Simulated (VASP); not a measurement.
Write the native input for VASP 6.6.1 that does the following.

```
Task                   : single point
Functional             : PBE
Potentials or basis    : VASP PAW PBE potentials, release 64 (Cu, Pd)
Cutoff                 : 520 eV
k mesh                 : 6 × 6 × 6
Occupations            : gaussian, width 0.1 eV
Spin                   : no spin polarisation
Dipole correction      : no
Further INCAR settings : ALGO = Normal; EDIFF = 1e-06; NBANDS = 18
```

The structure of CuPd lies in POSCAR:

```
CuPd
1.0
    2.9804170000      0.0000000000      0.0000000000
    0.0000000000      2.9804170000      0.0000000000
    0.0000000000      0.0000000000      2.9804170000
Cu Pd
1 1
Direct
    0.0000000000      0.0000000000      0.0000000000
    0.5000000000      0.5000000000      0.5000000000
```

The cell comes from a database or a generator and needn't be the stable form of this composition.

One way to write it, as run:

INCAR

```
PREC = Accurate ; ENCUT = 520
EDIFF = 1E-6 ; ISMEAR = 0
SIGMA = 0.1 ; LREAL = False
LASPH = True ; NELM = 100
ALGO = Normal ; ISIF = 2
LWAVE = False ; LCHARG = False
GGA = PE ; NBANDS = 18
```

KPOINTS

```
regular mesh
0
Gamma
  6 6 6
```

Potentials or basis: VASP PAW PBE potentials, release 64 (Cu, Pd).

Launch:

```console
$ cat potpaw_PBE.64/Cu/POTCAR potpaw_PBE.64/Pd/POTCAR > POTCAR
$ mpirun -np 1 vasp_std > vasp.out
```

It gave:

```json
{
 "Pressure": "6.3 GPa",
 "Band gap on the k mesh": "none (metal or under the smearing width)"
}
```

Run time: 6.6 s on 1 thread of AMD EPYC 9R45 96-Core Processor (Zen 5), on a shared host, peak memory 0.11 GiB.
